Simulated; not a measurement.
## Straining CdAg

These are results of DFT PBEsol, scalar-relativistic, plane waves, PAW, not measurements. (420 eV cutoff, 16×16×16 k-mesh, Gaussian smearing of 0.10 eV, no spin polarisation)

The relaxed crystal:

```
Cd Ag
1.0
     3.30974    0.00000    0.00000
     0.00000    3.30974    0.00000
     0.00000    0.00000    3.30974
Cd Ag
1 1
Direct
  0.50000 0.50000 0.50000
  0.00000 0.00000 0.00000
```

Deformation: c alone is stretched, the rest of the cell is held and the atoms relax, all within the symmetry that the strain leaves. Energies are extrapolated to zero smearing. On this cell's mesh the reference holds a stress of up to 0.14 GPa.

| strain (%) | ΔE (meV/atom) | a (Å) | b (Å) | c (Å) |
| --- | --- | --- | --- | --- |
| -6.0 | 21.9 | 3.310 | 3.310 | 3.111 |
| -4.0 | 8.7 | 3.310 | 3.310 | 3.177 |
| -2.0 | 1.9 | 3.310 | 3.310 | 3.244 |
| +0.0 | 0.0 | 3.310 | 3.310 | 3.310 |
| +2.0 | 2.3 | 3.310 | 3.310 | 3.376 |
| +4.0 | 8.4 | 3.310 | 3.310 | 3.442 |
| +6.0 | 18.3 | 3.310 | 3.310 | 3.508 |

Question: What stiffness (1/V) d²E/dε² at zero strain does a cubic fit over all points give?

Answer: A cubic fit gives (1/V) d²E/dε² = 99 GPa at zero strain (the elastic constant along c at held a and b).

Time and hardware: 7 of the runs behind this (PBEsol single point; inputs of 2 atoms) took 4.7 to 13 s of wall time each (median 13 s), on one thread of Arm Neoverse V2. Launch command: `dft run input.yaml --threads 1 --pin off --max-ram 2560MiB --backend cpu --events-out ev --progress --plain --runs-dir out`. The hosts were shared, and the program was a development build.
